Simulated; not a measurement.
## LiBr: relaxation of cell and atoms with revPBE

LiBr:

```
Br Li
1.0
     0.00000    2.75065    2.75065
     2.75065    0.00000    2.75065
     2.75065    2.75065    0.00000
Br Li
1 1
Direct
  0.50000 0.50000 0.50000
  0.00000 0.00000 0.00000
```

| Quantity | Value |
| --- | --- |
| Program | unnamed code |
| Task | relaxation of cell and atoms |
| Functional | revPBE |
| Potentials or basis | SPMS NC |
| Cutoff | 707 eV (not typed: the program's choice for these potentials) |
| k mesh | 8 × 8 × 8 |
| Occupations | fermi-dirac, width 0.1 eV |
| Spin | no spin polarisation |

The relaxed volume is 22.02 Å³/atom and the relaxed cell is a = 3.964 Å, b = 3.964 Å, c = 3.964 Å, α = 60.00°, β = 60.00°, γ = 60.00°. The space group after relaxing (to 0.05 Å) is Fm-3m (No. 225). The energy gained by relaxing is 5.2 meV/atom. The ionic steps are 5 and the pressure after relaxing is 0.0 GPa. The band gap on the k mesh is 4.88 eV, direct.

The path:
| step | energy change (eV) | largest force (eV/Å) | volume (Å³) |
| --- | --- | --- | --- |
| 1 | 0.0000 | 0.0000 | 41.62 |
| 2 | -0.0085 | 0.0000 | 43.92 |
| 3 | -0.0103 | 0.0000 | 43.92 |
| 4 | -0.0103 | 0.0000 | 44.05 |
| 5 | -0.0104 | 0.0000 | 44.05 |

Final structure:
```
Br Li
1.0
     0.00000    2.80300    2.80300
     2.80300    0.00000    2.80300
     2.80300    2.80300    0.00000
Br Li
1 1
Direct
  0.50000 0.50000 0.50000
  0.00000 0.00000 0.00000
```

Levels at points of the mesh, in eV from the valence-band top:
```
             k point  band 3  band 4  band 5  band 6  band 7  band 8
  (0.00, 0.00, 0.00)    0.00    0.00    0.00    4.88   10.56   10.56
 (0.00, 0.00, -0.50)   -2.60   -0.24   -0.24    5.77    8.25    8.25
(0.00, -0.50, -0.50)   -2.58   -1.01   -1.01    6.32    7.34   11.33
```

Wall time 7.4 s on 1 thread of Arm Neoverse V2, with other jobs on the host, peak memory 0.31 GiB.

Caveat: the potentials were made for another functional, which shifts forces and pressure; the plane-wave basis is chosen anew once the cell has moved, so the energies of steps on either side of that aren't comparable. revPBE gives volumes clearly too large for solids.
